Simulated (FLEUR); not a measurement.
# GeSe (Pnma) in FLEUR: further runs, part 2 of 2

FLEUR MaX-R8.1 (later development tree).

## Step 5: Equation of state, revPBE, 21.21 Å³/atom (volume scaled by 0.94)

Changes to inp.xml since step 4:

```diff
@@ -6,3 +6,3 @@
    <calculationSetup>
-      <cutoffs Kmax="4.41" Gmax="13.7" GmaxXC="13.7" numbands="0"/>
+      <cutoffs Kmax="4.56" Gmax="14.1" GmaxXC="14.1" numbands="0"/>
       <scfLoop itmax="60" minDistance="0.00001" maxIterBroyd="15" imix="Anderson" alpha="0.05" precondParam="0.0" spinf="2.0" sdNocoIR="T"/>
@@ -24,3 +24,3 @@
       <xi:include xmlns:xi="http://www.w3.org/2001/XInclude" href="sym.xml"> </xi:include>
-      <bulkLattice scale="1.0">
+      <bulkLattice scale="0.9795861087">
          <bravaisMatrix>
@@ -34,3 +34,3 @@
       <species name="Selenium (Se)" element="Se" atomicNumber="34">
-         <mtSphere radius="2.22" gridPoints="735" logIncrement="0.017"/>
+         <mtSphere radius="2.15" gridPoints="735" logIncrement="0.017"/>
          <atomicCutoffs lmax="9" lnonsphr="7"/>
@@ -49,3 +49,3 @@
       <species name="Germanium (Ge)" element="Ge" atomicNumber="32">
-         <mtSphere radius="2.22" gridPoints="735" logIncrement="0.017"/>
+         <mtSphere radius="2.15" gridPoints="735" logIncrement="0.017"/>
          <atomicCutoffs lmax="9" lnonsphr="7"/>
```

Run with:

```sh
inpgen -f crystal.txt -profile fastHighL
# inp.xml edited to the form shown
fleur_MPI
```

It took 20 min on 1 thread of Intel Xeon Platinum 8488C (Sapphire Rapids), shared host; peak memory 0.3 GiB.

It converged, with:

| Quantity | Value |
| --- | --- |
| Free energy | -493031.1109 eV |
| Band gap on the k mesh | 0.51 eV, indirect (least direct gap 0.62 eV) |
| Valence electrons inside the program's atomic spheres | Se 13.77; Ge 19.82 (radii Se 2.15, Ge 2.15 bohr) |

Caveat: an odd mesh through Γ misses points on the zone boundary, where band edges often lie.

## Step 6: Equation of state, revPBE, 21.66 Å³/atom (volume scaled by 0.96)

Changes to inp.xml since step 5:

```diff
@@ -24,3 +24,3 @@
       <xi:include xmlns:xi="http://www.w3.org/2001/XInclude" href="sym.xml"> </xi:include>
-      <bulkLattice scale="0.9795861087">
+      <bulkLattice scale="0.9864848297">
          <bravaisMatrix>
```

Potentials or basis: all-electron, FLAPW.

Run with:

```sh
inpgen -f crystal.txt -profile fastHighL
# inp.xml edited to the form shown
fleur_MPI
```

Run time: 22 min. Hardware: 1 thread of Intel Xeon Platinum 8488C (Sapphire Rapids), shared host; peak memory 0.32 GiB.

It converged, with:

```
Free energy                                           : -493031.2999 eV
Band gap on the k mesh                                : 0.56 eV, indirect (least direct gap 0.67 eV)
Valence electrons inside the program's atomic spheres : Se 13.76; Ge 19.81 (radii Se 2.15, Ge 2.15 bohr)
```

Caveat: an odd mesh through Γ misses points on the zone boundary, where band edges often lie.

## Step 7: Band structure, LDA (Wigner correlation)

Changes to inp.xml since step 6:

```diff
@@ -6,6 +6,6 @@
    <calculationSetup>
-      <cutoffs Kmax="4.56" Gmax="14.1" GmaxXC="14.1" numbands="0"/>
+      <cutoffs Kmax="3.8" Gmax="11.8" GmaxXC="11.8" numbands="0"/>
       <scfLoop itmax="60" minDistance="0.00001" maxIterBroyd="15" imix="Anderson" alpha="0.05" precondParam="0.0" spinf="2.0" sdNocoIR="T"/>
       <coreElectrons ctail="T" frcor="F" kcrel="0" coretail_lmax="0"/>
-      <xcFunctional name="rpbe" relativisticCorrections="F"/>
+      <xcFunctional name="wign" relativisticCorrections="F"/>
       <magnetism jspins="1"/>
@@ -24,3 +24,3 @@
       <xi:include xmlns:xi="http://www.w3.org/2001/XInclude" href="sym.xml"> </xi:include>
-      <bulkLattice scale="0.9864848297">
+      <bulkLattice scale="1.0">
          <bravaisMatrix>
@@ -34,3 +34,3 @@
       <species name="Selenium (Se)" element="Se" atomicNumber="34">
-         <mtSphere radius="2.15" gridPoints="735" logIncrement="0.017"/>
+         <mtSphere radius="2.22" gridPoints="735" logIncrement="0.017"/>
          <atomicCutoffs lmax="9" lnonsphr="7"/>
@@ -49,3 +49,3 @@
       <species name="Germanium (Ge)" element="Ge" atomicNumber="32">
-         <mtSphere radius="2.15" gridPoints="735" logIncrement="0.017"/>
+         <mtSphere radius="2.22" gridPoints="735" logIncrement="0.017"/>
          <atomicCutoffs lmax="9" lnonsphr="7"/>
```

Contents of crystal.txt:

```
GeSe
&input cartesian=F /
10.7900000000  0.0000000000  0.0000000000
0.0000000000  3.8200000000  0.0000000000
0.0000000000  0.0000000000  4.3800000000
1.8897261246
1.0 1.0 1.0

8
34 0.1480000000  0.2500000000  0.5030000000
34 0.6480000000  0.2500000000  0.9970000000
34 0.3520000000  0.7500000000  0.0030000000
34 0.8520000000  0.7500000000  0.4970000000
32 0.8790000000  0.2500000000  0.1060000000
32 0.3790000000  0.2500000000  0.3940000000
32 0.6210000000  0.7500000000  0.6060000000
32 0.1210000000  0.7500000000  0.8940000000

&kpt div1=3 div2=7 div3=6 gamma=T /
```

Changes to inp.xml (bands) since step 4:

```diff
@@ -6,6 +6,6 @@
    <calculationSetup>
-      <cutoffs Kmax="4.41" Gmax="13.7" GmaxXC="13.7" numbands="0"/>
+      <cutoffs Kmax="3.8" Gmax="11.8" GmaxXC="11.8" numbands="0"/>
       <scfLoop itmax="60" minDistance="0.00001" maxIterBroyd="15" imix="Anderson" alpha="0.05" precondParam="0.0" spinf="2.0" sdNocoIR="T"/>
       <coreElectrons ctail="T" frcor="F" kcrel="0" coretail_lmax="0"/>
-      <xcFunctional name="rpbe" relativisticCorrections="F"/>
+      <xcFunctional name="wign" relativisticCorrections="F"/>
       <magnetism jspins="1"/>
```

Run with:

```sh
inpgen -f crystal.txt -profile fastHighL
# inp.xml edited to the form shown
fleur_MPI
fleur_MPI   # second run, on inp.xml (bands)
```

Run time: 10 min. Hardware: 1 thread of Arm Neoverse V2, shared host; peak memory 0.19 GiB.

The run converged. Its results:

```yaml
Free_energy: -492072.5217 eV
Band_gap_on_the_k_mesh: 0.53 eV, indirect (least direct gap 0.64 eV)
Band_gap_along_the_path: 0.57 eV, indirect (least direct gap 0.64 eV)
Valence_electrons_inside_the_program's_atomic_spheres: Se 13.93; Ge 19.95 (radii Se 2.22, Ge 2.22 bohr)
```

Levels at the corners of the path, in eV from the valence-band top:
```
point  band 73  band 74  band 75  band 76  band 77  band 78  band 79  band 80
    Γ    -1.27    -1.09    -0.80    -0.06     0.57     2.59     2.66     2.70
    X    -1.47    -1.47    -1.20    -1.20     1.07     1.07     1.14     1.14
    S    -2.26    -2.26    -1.54    -1.54     2.91     2.91     3.25     3.25
    Y    -1.03    -1.03    -0.39    -0.39     1.29     1.29     2.04     2.04
    Γ    -1.27    -1.09    -0.80    -0.06     0.57     2.59     2.66     2.70
    Z    -1.59    -1.59    -0.37    -0.37     2.27     2.27     2.48     2.48
    U    -1.61    -1.61    -1.61    -1.61     1.42     1.42     1.42     1.42
    R    -1.47    -1.47    -1.47    -1.47     2.49     2.49     2.49     2.49
    T    -0.64    -0.64    -0.49    -0.49     1.34     1.34     2.01     2.01
    Z    -1.59    -1.59    -0.37    -0.37     2.27     2.27     2.48     2.48
    Y    -1.03    -1.03    -0.39    -0.39     1.29     1.29     2.04     2.04
    T    -0.64    -0.64    -0.49    -0.49     1.34     1.34     2.01     2.01
    U    -1.61    -1.61    -1.61    -1.61     1.42     1.42     1.42     1.42
    X    -1.47    -1.47    -1.20    -1.20     1.07     1.07     1.14     1.14
    S    -2.26    -2.26    -1.54    -1.54     2.91     2.91     3.25     3.25
    R    -1.47    -1.47    -1.47    -1.47     2.49     2.49     2.49     2.49
```

Core levels (eV from the Fermi level):
```csv
atom,levels
1 Se,"1s1/2 -12472.7, 2s1/2 -1597.7, 2p1/2 -1434.1, 2p3/2 -1392.4, 3s1/2 -206.7, 3p1/2 -150.7, 3p3/2 -144.9"
2 Se,"1s1/2 -12472.7, 2s1/2 -1597.7, 2p1/2 -1434.1, 2p3/2 -1392.4, 3s1/2 -206.7, 3p1/2 -150.7, 3p3/2 -144.9"
3 Se,"1s1/2 -12472.7, 2s1/2 -1597.7, 2p1/2 -1434.1, 2p3/2 -1392.4, 3s1/2 -206.7, 3p1/2 -150.7, 3p3/2 -144.9"
4 Se,"1s1/2 -12472.7, 2s1/2 -1597.7, 2p1/2 -1434.1, 2p3/2 -1392.4, 3s1/2 -206.7, 3p1/2 -150.7, 3p3/2 -144.9"
5 Ge,"1s1/2 -10932.4, 2s1/2 -1363.7, 2p1/2 -1213.8, 2p3/2 -1182.0"
6 Ge,"1s1/2 -10932.4, 2s1/2 -1363.7, 2p1/2 -1213.8, 2p3/2 -1182.0"
```

## Step 8: Overview

```tsv
level	gmax	kmax	gap on the mesh (eV)
RPBE	13.7 1/bohr	4.41 1/bohr	0.71
revPBE	13.7 1/bohr	4.41 1/bohr	0.66
LDA (Wigner correlation)	11.8 1/bohr	3.8 1/bohr	0.53
```

Alike in all rows: task band structure; potentials or basis all-electron, FLAPW; no spin polarisation; cell as given; k mesh 3 × 7 × 6; smearing fermi-dirac 0.05 eV.

On the cell as given the gap runs from 0.53 eV (LDA (Wigner correlation)) to 0.71 eV (RPBE).

Compare energies only between runs with the same functional and basis.
